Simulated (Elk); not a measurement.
Where the states of KF lie

```cif
data_structure
_symmetry_space_group_name_H-M 'Fm-3m'
_symmetry_Int_Tables_number 225
_cell_length_a 5.3088
_cell_length_b 5.3088
_cell_length_c 5.3088
_cell_angle_alpha 90.000
_cell_angle_beta 90.000
_cell_angle_gamma 90.000
_cell_volume 149.62
loop_
_atom_site_label
_atom_site_type_symbol
_atom_site_symmetry_multiplicity
_atom_site_Wyckoff_symbol
_atom_site_fract_x
_atom_site_fract_y
_atom_site_fract_z
_atom_site_occupancy
K1 K 4 a 0.00000 0.00000 0.00000 1
F1 F 4 b 0.50000 0.00000 0.00000 1
```

The runs use the primitive cell with vectors (0.000, 2.654, 2.654), (2.654, 0.000, 2.654), (2.654, 2.654, 0.000) Å, to which the k mesh refers.

Symmetry: Fm-3m, No. 225, cubic system. Conventional cell: a = 5.309 Å, b = 5.309 Å, c = 5.309 Å, α = 90.00°, β = 90.00°, γ = 90.00°. K (site symmetry m-3m) is surrounded by 6 F at 2.65 Å. F (site symmetry m-3m) has 6 K at 2.65 Å as nearest neighbours.

The cell is the one relaxed in the Materials Project (mp-463), not relaxed further here; entries there can be hypothetical.

Theory: Elk 11.2.3 with local patches, DFT, PBE, all-electron APW+lo, Dirac cores, scalar-relativistic bands.

Numerical set-up: a Γ-centred 8×8×8 k mesh, Fermi–Dirac smearing of 0.0272 eV, R·Kmax = 8 on the mean sphere radius, lmax = 10, no spin polarisation; local orbitals for empty d or f shells were added to the species files; no run of a second program bears this one out, and levels, gaps and moments can depend on Elk's basis and start.

States per eV and cell, averaged over 0.6 eV, from -10.2 to 7.0 eV, with energies (bin centres) from the valence-band top; empty bins are left out. The partial columns, the largest 3 alone, are parts inside the muffin-tin spheres by angular momentum, or the part between the spheres (interstitial), summed over atoms of an element.

| E (eV) | total | K p | F p | interstitial |
| --- | --- | --- | --- | --- |
| -10.0 | 1.88 | 1.69 | 0.02 | 0.16 |
| -9.4 | 8.50 | 7.81 | 0.04 | 0.61 |
| -0.7 | 2.89 | 0.03 | 2.38 | 0.43 |
| -0.1 | 7.47 | 0.14 | 6.35 | 0.90 |
| 0.4 | 0.02 | 0.00 | 0.02 | 0.00 |
| 6.8 | 0.07 | 0.00 | 0.00 | 0.05 |

Task: Which of the resolved shells contributes most in the top eV of the valence band?

Result: F p, with 84 % of all states there; K p follows with 2 %.

Timing: the Elk run behind this (2 atoms in its input) took 35 s on one thread of Arm Neoverse V1. The command was `OMP_NUM_THREADS=1 elk`. The host was shared with other jobs, which can slow a run.
